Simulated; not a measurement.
# SrTiO3 (I4/mcm)

Theory: DFT PBE, scalar-relativistic, plane waves, PAW.

Plane waves to 420 eV, a k mesh through Γ of 8×8×8 on the computed 10-atom cell and Gaussian smearing (0.02 eV); no spin polarisation.

The structure is relaxed at this level of theory with its symmetry kept. Whether it is the stable form of this composition wasn't checked.

```cif
data_structure
_symmetry_space_group_name_H-M 'I4/mcm'
_symmetry_Int_Tables_number 140
_cell_length_a 5.5554
_cell_length_b 5.5554
_cell_length_c 7.8929
_cell_angle_alpha 90.000
_cell_angle_beta 90.000
_cell_angle_gamma 90.000
_cell_volume 243.60
loop_
_atom_site_label
_atom_site_type_symbol
_atom_site_symmetry_multiplicity
_atom_site_Wyckoff_symbol
_atom_site_fract_x
_atom_site_fract_y
_atom_site_fract_z
_atom_site_occupancy
Sr1 Sr 4 b 0.00000 0.50000 0.25000 1
Ti1 Ti 4 c 0.00000 0.00000 0.00000 1
O1 O 4 a 0.00000 0.00000 0.25000 1
O2 O 8 h 0.22819 0.72819 0.00000 1
```

* Space group: I4/mcm (No. 140)
* Volume per atom: 12.18 Å³
* Formation energy from the elements' standard states (uncorrected): -3.140 eV/atom
* Kohn–Sham band gap: 1.93 eV, indirect from (-0.104, 0.104, 0.000) to Γ
* Löwdin character of the top 1 eV of the valence band: O 2p 95 %
* Löwdin character of the lowest 1 eV of the conduction band: Ti 3d 87 %, O 2p 11 %
* Electron masses at the edge by Cartesian direction of the standard setting (m_e; degenerate bands sorted by energy; no spin-orbit coupling): x: 0.95, 0.70, 0.41; y: 0.95, 0.70, 0.41; z: 0.43, 0.43, 7.3
* Hole masses at the edge by Cartesian direction of the standard setting (m_e; degenerate bands sorted by energy; no spin-orbit coupling): x: 2.1; y: 2.1; z: 1.0
* Bulk modulus: 167 GPa
* Its pressure derivative: 4.2
* Electronic dielectric constant xx, yy, zz of the standard setting (independent particles): 6.4, 6.4, 6.4
* Bader charges (e): Sr (2 in the cell) 1.59, Ti (2 in the cell) 2.24, O (2 in the cell) -1.28, O (4 in the cell) -1.28

A ferromagnetic start lost its moments in a first run, so spin was left out; other magnetic orders weren't tried.

Cost: 12 runs of about 30 core-minutes in all, on Arm Neoverse V2 (shared hosts).